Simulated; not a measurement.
**How the functional moves the response of MgO (Fm-3m) (r²SCAN, LDA and PBEsol)**

```yaml
crystal:
  lattice:
    - [0.00000, 2.10217, 2.10217]
    - [2.10217, 0.00000, 2.10217]
    - [2.10217, 2.10217, 0.00000]
  atoms:
    - { symbol: Mg, position: [0.00000, 0.00000, 0.00000] }
    - { symbol: O, position: [0.50000, 0.50000, 0.50000] }
```

This cell (9.29 Å³ an atom) was relaxed by PAW under r²SCAN, and each functional gets its own cell relaxed so. Quantity: Kohn-Sham band edges (generalised Kohn-Sham for r²SCAN; the gap between refined extrema, the direct gap on the fine mesh).

Runs: (1) r²SCAN, all-electron LAPW, scalar-relativistic; k mesh 10×10×10, fixed occupations, basis error target 1 meV/atom. (2) LDA, all-electron LAPW, scalar-relativistic; k mesh 10×10×10, fixed occupations, basis error target 1 meV/atom. (3) PBEsol, all-electron LAPW, scalar-relativistic; k mesh 10×10×10, fixed occupations, basis error target 1 meV/atom.

Under r²SCAN: gap = 5.69 eV, least direct gap = 5.69 eV, electron conductivity mass = 0.364 mₑ, ε∞ without local fields (PAW) = 2.96.

Question: Which way does LDA move the volume, and by how much?

Answer: a = 4.159 Å, 8.99 Å³ an atom: 3.2 % smaller.

Question: What does LDA give for these quantities?

Answer: 

```csv
quantity,r²SCAN,LDA,change
gap,5.69 eV,5.04 eV,-11 %
least direct gap,5.69 eV,5.04 eV,-11 %
electron conductivity mass,0.364 mₑ,0.361 mₑ,under 1 %
ε∞ without local fields (PAW),2.96,3.29,+11 %
```

Question: Which way does PBEsol move the volume, and by how much?

Answer: a = 4.214 Å, 9.36 Å³ an atom: 0.7 % larger.

Question: What does PBEsol give for these quantities?

Answer: 

```csv
quantity,r²SCAN,PBEsol,change
gap,5.69 eV,4.62 eV,-19 %
least direct gap,5.69 eV,4.62 eV,-19 %
electron conductivity mass,0.364 mₑ,0.341 mₑ,-6 %
ε∞ without local fields (PAW),2.96,3.32,+12 %
```

Keep in mind: semilocal gaps are low, and light masses and ε∞ follow the gap.

Run times: 9 timed runs behind this (inputs of 2 atoms) needed 3.9 to 42 s of wall time each (median 18 s), on one thread of Arm Neoverse V1 or Intel Xeon 6975P-C (Granite Rapids). For example: r2SCAN band structure (2 runs), 21 to 29 s each; LDA band structure (2 runs), 17 to 42 s each; PBEsol band structure (2 runs), 18 to 41 s each. Launch command: `dft run input.yaml --threads 1 --pin off --max-ram 3072MiB --backend cpu --events-out ev --progress --plain --runs-dir out`. The times give a sense of scale, and aren't a controlled comparison. The hosts were shared, so the times are rough. The program was a development build.
